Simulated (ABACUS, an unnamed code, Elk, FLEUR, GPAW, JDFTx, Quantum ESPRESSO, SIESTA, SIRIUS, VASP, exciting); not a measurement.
# Nb: 12 runs at one level of theory

```xyz
1
Lattice="-1.6640 1.6640 1.6640 1.6640 -1.6640 1.6640 1.6640 1.6640 -1.6640" Properties=species:S:1:pos:R:3 pbc="T T T"
Nb    0.0000    0.0000    0.0000
```

Alike in all runs: task equation of state; functional PBE; k mesh 11 × 11 × 11; occupations fermi-dirac, width 0.05 eV; no spin polarisation; no spin-orbit coupling.

```tsv
program and potentials	plane-wave cutoff (eV)	notes	equilibrium volume (Å³/atom)	bulk modulus (GPa)
unnamed code, all-electron LAPW, scalar-relativistic	-	-	18.21	171.3
ABACUS, PseudoDojo NC SR 0.4.1 PBE standard, plane waves	1116	-	18.24	171.2
JDFTx, PseudoDojo-SR-PBE-0.5-standard with smoothed tails	1116	-	18.23	171.4
JDFTx, PseudoDojo-SR-PBE-0.5-standard	1116	-	18.24	171.2
SIESTA, files PseudoDojo sr-pbe-0.4.1-standard, DZP (energy shift 0.003 Ry; two zetas on semicore shells)	-	atomic basis	18.35	175.0
Quantum ESPRESSO, SSSP 1.3 efficiency PBE	748	-	18.23	172.0
VASP, PBE PAW files Nb_sv, 520 eV	520	-	18.19	172.0
GPAW, GPAW PAW data sets (gpaw-data 1.2.1)	600	-	18.14	171.9
Elk, all-electron APW+lo, large basis	-	-	18.21	171.5
SIRIUS, all-electron FP-LAPW, apw+lo standard	-	-	18.20	170.8
FLEUR, all-electron, FLAPW	-	-	18.21	171.4
exciting, all-electron LAPW+lo, shipped species files, valence relativity iora*	-	-	18.22	172.1
```

The equilibrium volume spans 18.14 (GPAW, GPAW PAW data sets (gpaw-data 1.2.1)) to 18.35 Å³/atom (SIESTA, files PseudoDojo sr-pbe-0.4.1-standard, DZP (energy shift 0.003 Ry; two zetas on semicore shells)), with all-electron results at 18.20 to 18.22. The bulk modulus spans 170.8 (SIRIUS, all-electron FP-LAPW, apw+lo standard) to 175.0 GPa (SIESTA, files PseudoDojo sr-pbe-0.4.1-standard, DZP (energy shift 0.003 Ry; two zetas on semicore shells)), with all-electron results at 170.8 to 172.1. Rows in atomic bases carry the error of their basis and grid, which can be large. For a metal such a mesh isn't converged, which the comparison doesn't need.

Differences between rows come from potentials, basis sets and numerical settings, since the functional is the same but for its coding. Runs on potential files found faulty are left out.

Time and hardware: PBE equation of state in the unnamed code, 25 s on one thread. Time covers all that its run computed. The hosts were shared with other jobs. The unnamed code was a development build. The version of Quantum ESPRESSO was 7.5.
